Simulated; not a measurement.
## ZrO2 with Se replacing O: gradients before and after relaxing the atoms

Start: a supercell of ZrO2 (space group Pca2_1) built from a structure deposited in the COD, with all atoms left at the host's positions.

```yaml
crystal:
  lattice:
    - [-5.26000, 5.06800, 5.07700]
    - [5.26000, -5.06800, 5.07700]
    - [5.26000, 5.06800, -5.07700]
  atoms:
    - { symbol: Zr, position: [0.74150, 0.86000, 0.85150] }
    - { symbol: Zr, position: [0.24150, 0.36000, 0.85150] }
    - { symbol: Zr, position: [0.24150, 0.86000, 0.35150] }
    - { symbol: Zr, position: [0.74150, 0.36000, 0.35150] }
    - { symbol: Zr, position: [0.25850, 0.14000, 0.14850] }
    - { symbol: Zr, position: [0.75850, 0.64000, 0.14850] }
    - { symbol: Zr, position: [0.75850, 0.14000, 0.64850] }
    - { symbol: Zr, position: [0.25850, 0.64000, 0.64850] }
    - { symbol: Zr, position: [0.50850, 0.61000, 0.36850] }
    - { symbol: Zr, position: [0.00850, 0.11000, 0.36850] }
    - { symbol: Zr, position: [0.00850, 0.61000, 0.86850] }
    - { symbol: Zr, position: [0.50850, 0.11000, 0.86850] }
    - { symbol: Zr, position: [0.49150, 0.39000, 0.63150] }
    - { symbol: Zr, position: [0.99150, 0.89000, 0.63150] }
    - { symbol: Zr, position: [0.99150, 0.39000, 0.13150] }
    - { symbol: Zr, position: [0.49150, 0.89000, 0.13150] }
    - { symbol: O, position: [0.91300, 0.76650, 0.78550] }
    - { symbol: O, position: [0.41300, 0.26650, 0.78550] }
    - { symbol: O, position: [0.41300, 0.76650, 0.28550] }
    - { symbol: O, position: [0.91300, 0.26650, 0.28550] }
    - { symbol: O, position: [0.23100, 0.37750, 0.21450] }
    - { symbol: O, position: [0.73100, 0.87750, 0.21450] }
    - { symbol: O, position: [0.73100, 0.37750, 0.71450] }
    - { symbol: O, position: [0.23100, 0.87750, 0.71450] }
    - { symbol: O, position: [0.48100, 0.51650, 0.10350] }
    - { symbol: O, position: [0.98100, 0.01650, 0.10350] }
    - { symbol: O, position: [0.98100, 0.51650, 0.60350] }
    - { symbol: O, position: [0.48100, 0.01650, 0.60350] }
    - { symbol: O, position: [0.66300, 0.62750, 0.89650] }
    - { symbol: O, position: [0.16300, 0.12750, 0.89650] }
    - { symbol: O, position: [0.16300, 0.62750, 0.39650] }
    - { symbol: O, position: [0.66300, 0.12750, 0.39650] }
    - { symbol: Se, position: [0.23150, 0.38550, 0.61700] }
    - { symbol: O, position: [0.73150, 0.88550, 0.61700] }
    - { symbol: O, position: [0.73150, 0.38550, 0.11700] }
    - { symbol: O, position: [0.23150, 0.88550, 0.11700] }
    - { symbol: O, position: [0.51850, 0.36450, 0.38300] }
    - { symbol: O, position: [0.01850, 0.86450, 0.38300] }
    - { symbol: O, position: [0.01850, 0.36450, 0.88300] }
    - { symbol: O, position: [0.51850, 0.86450, 0.88300] }
    - { symbol: O, position: [0.26850, 0.13550, 0.40400] }
    - { symbol: O, position: [0.76850, 0.63550, 0.40400] }
    - { symbol: O, position: [0.76850, 0.13550, 0.90400] }
    - { symbol: O, position: [0.26850, 0.63550, 0.90400] }
    - { symbol: O, position: [0.48150, 0.61450, 0.59600] }
    - { symbol: O, position: [0.98150, 0.11450, 0.59600] }
    - { symbol: O, position: [0.98150, 0.61450, 0.09600] }
    - { symbol: O, position: [0.48150, 0.11450, 0.09600] }
```

Atoms are numbered from 1 in the order listed; like atoms form one site, named after its first atom.

Computed with an electronic-structure code: DFT, PBE, plane waves and PAW, scalar-relativistic, 420 eV cutoff, Γ-centred 3×3×3 k-points, Fermi–Dirac smearing 0.01 eV.

The largest force at the start is 12 eV/Å. Relaxing the ions at fixed cell moves them by 0.538 Å at most (atom 2, Zr) and 0.198 Å rms.

| site | atom | moved (Å) | first shell before | first shell after | V_zz before (10²¹ V/m²) | η before |
| --- | --- | --- | --- | --- | --- | --- |
| Zr1 | 1 | 0.063 | 7 O at 2.05–2.26 Å | 7 O at 2.04–2.25 Å | -4.41 | 0.84 |
| Zr2 | 2 | 0.538 | 6 O at 2.05–2.26 Å, 1 Se at 2.14 Å | 5 O at 1.96–2.37 Å, 1 Se at 2.54 Å; also 1 O at 2.68 Å | 4.82 | 0.61 |
| Zr3 | 3 | 0.030 | 7 O at 2.05–2.26 Å | 7 O at 2.06–2.31 Å | -4.42 | 0.92 |
| Zr4 | 4 | 0.058 | 7 O at 2.05–2.26 Å | 7 O at 2.02–2.29 Å | -4.30 | 0.90 |
| Zr5 | 5 | 0.165 | 7 O at 2.05–2.26 Å | 7 O at 2.05–2.20 Å | -4.35 | 0.85 |
| Zr6 | 6 | 0.118 | 7 O at 2.05–2.26 Å | 7 O at 2.00–2.31 Å | -4.35 | 0.84 |
| Zr8 | 8 | 0.404 | 6 O at 2.05–2.26 Å, 1 Se at 2.11 Å | 6 O at 2.03–2.26 Å, 1 Se at 2.45 Å | -9.95 | 0.35 |
| Zr11 | 11 | 0.018 | 7 O at 2.05–2.26 Å | 7 O at 2.02–2.30 Å | -4.33 | 0.90 |
| Zr12 | 12 | 0.184 | 7 O at 2.05–2.26 Å | 7 O at 2.00–2.20 Å | -4.28 | 0.83 |
| Zr13 | 13 | 0.087 | 6 O at 2.05–2.26 Å, 1 Se at 2.26 Å | 6 O at 2.05–2.19 Å, 1 Se at 2.66 Å | 5.74 | 0.97 |
| Zr14 | 14 | 0.241 | 7 O at 2.05–2.26 Å | 8 O at 2.04–2.56 Å | -4.51 | 0.89 |
| Zr16 | 16 | 0.089 | 7 O at 2.05–2.26 Å | 7 O at 2.02–2.25 Å | -4.22 | 0.92 |
| O21 | 21 | 0.157 | 3 Zr at 2.05–2.15 Å | 3 Zr at 2.04–2.16 Å; also 1 Zr at 2.68 Å | -2.31 | 0.62 |
| Se | 33 | 0.341 | 4 Zr at 2.11–2.26 Å | 4 Zr at 2.45–2.66 Å | 9.05 | 0.79 |
| O39 | 39 | 0.109 | 4 Zr at 2.11–2.26 Å | 4 Zr at 2.05–2.35 Å | 2.10 | 0.10 |
| O45 | 45 | 0.071 | 4 Zr at 2.11–2.26 Å | 4 Zr at 2.13–2.26 Å | 1.40 | 0.73 |

Q: How do the gradients change?

A: 

| site | atom | V_zz after | η after | change of V_zz |
| --- | --- | --- | --- | --- |
| Zr1 | 1 | 6.56 | 0.13 | – |
| Zr2 | 2 | -11.04 | 0.60 | – |
| Zr3 | 3 | -5.36 | 0.39 | -0.94 |
| Zr4 | 4 | -3.84 | 0.96 | – |
| Zr5 | 5 | 5.49 | 0.69 | – |
| Zr6 | 6 | -7.45 | 0.24 | -3.10 |
| Zr8 | 8 | 10.55 | 0.57 | – |
| Zr11 | 11 | 9.30 | 0.38 | – |
| Zr12 | 12 | 7.12 | 0.86 | – |
| Zr13 | 13 | 5.48 | 0.45 | -0.26 |
| Zr14 | 14 | -8.37 | 0.44 | -3.86 |
| Zr16 | 16 | -7.97 | 0.57 | -3.75 |
| O21 | 21 | -0.99 | 0.99 | +1.32 |
| Se | 33 | 3.96 | 0.60 | -5.09 |
| O39 | 39 | 1.89 | 0.68 | -0.21 |
| O45 | 45 | 2.34 | 0.42 | +0.94 |

The largest change of V_zz along a kept axis is on Se, from 9.05 to 3.96. The whole tensor moves most on Zr2, by 12.63 along its most changed direction. In per cent, |V_zz| changes by -4 to +89 on Zr, -57 to +67 on O, -56 on Se (all sites that start above 0.5, bar those whose gradient vanishes or changes sign or whose main axis turns by over 40°). Where |V_zz| stays above 0.1 and the axes keep their order, η moves most on Zr6, from 0.84 to 0.24. On Zr13, Zr14, Zr3, O45, O30, O41, O22, O36 and 2 more sites (not all in the table) V_xx and V_yy change places (or their axes turn by over 50°), so the two values of η hide a larger change. On Zr8, Zr2, Zr1, Zr5, Zr11, Zr4, Zr12, Zr15 and 14 more sites (not all in the table) the largest principal value lies along another axis in the second run, so the two V_zz can't be compared directly. The table leaves out 32 of the 48 sites, with |V_zz| up to 7.37; their tensors move by 4.29 at most along any direction. The statements above cover all sites. The host's own positions weren't relaxed first, so part of the change far from the defect can be the host's relaxation.

The defect repeats with the cell of 48 atoms, so it feels its images: sites between two images don't show the values beside a lone defect, and zeros or small values of η there can come from the images' arrangement. O and Zr carry a gradient in the pure host already, so the values there aren't the defect's effect alone. Without spin–orbit coupling (the program notes it for Zr) the gradients can shift by some per cent, and by up to a factor of two, as the program warns.
Before: The cell keeps the host's lattice, where the PBE pressure is 16 GPa. The neighbours have not yet relaxed around the defect (largest force 12 eV/Å), so the values at and beside it are those of a strained start, not of the defect in a real crystal.
After: The cell keeps the host's lattice, where the PBE pressure is 14 GPa.

Of two timed runs behind this (inputs of 48 atoms), the shorter took 1.9 min of wall time and the longer 7.1 min, on 4 threads of AMD EPYC 7R43 (Zen 3). Launch command: `dft run input.yaml --threads 4 --pin off --max-ram 8192MiB --backend cpu --events-out ev --progress --plain --runs-dir out`. The machines were shared, so the times are rough. The program was a development build.
